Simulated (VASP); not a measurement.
Runs of VASP 6.6.1 on GaPO4. Symmetry: P3_121, No. 152, trigonal system. Conventional cell: a = 4.899 Å, b = 4.899 Å, c = 11.034 Å, α = 90.00°, β = 90.00°, γ = 120.00°. Ga (site symmetry 2) is surrounded by 4 O at 1.83 to 1.84 Å. P (site symmetry 2) is surrounded by 4 O at 1.55 Å. Around O (site symmetry 1) lie 1 P at 1.55 Å. O (site symmetry 1) is surrounded by 1 P at 1.55 Å. The cell comes from a database or a generator and needn't be the stable form of this composition.

```csv
task,level,cell,gap on the mesh (eV),pressure (GPa),largest force (eV/Å)
electric field gradients,r2SCAN,as given,(c),-3.6,0.62
electric field gradients,PBE,as given,4.83,8.2,(b)
single point,PBE,ions relaxed at fixed cell,(a),2.4,0.09
relaxation of the atoms,PBE,atoms relaxed from: ions relaxed at fixed cell,4.56,2.8,0.02
```

Alike in all rows: potentials or basis VASP PAW PBE potentials, release 64 (Ga_d, P, O); no spin polarisation; k mesh 5 × 5 × 2; cutoff (eV) 520; smearing fermi-dirac 0.02 eV.

Problem. Estimate the missing entries.

Solution. (a) 4.54; (b) 0.80; (c) 5.20.

Caveats: an odd mesh through Γ misses points on the zone boundary, where band edges often lie; the PAW data sets were made with another functional, which shifts forces and pressure a little (some runs).

A k mesh can miss the band edges, and the runs leave out spin-orbit coupling on Ga.

Run times: 4 timed runs behind this (inputs of 18 atoms) took 6.6 to 50 min of wall time each, on one MPI rank of Intel Xeon Platinum 8259CL (Skylake/Cascade Lake). For example: PBE single point, 8.5 min; PBE relaxation, 50 min. Launch command: `mpirun -np 1 vasp_std > vasp.out`. This isn't a like-for-like benchmark. The hosts were shared, so the times are rough.
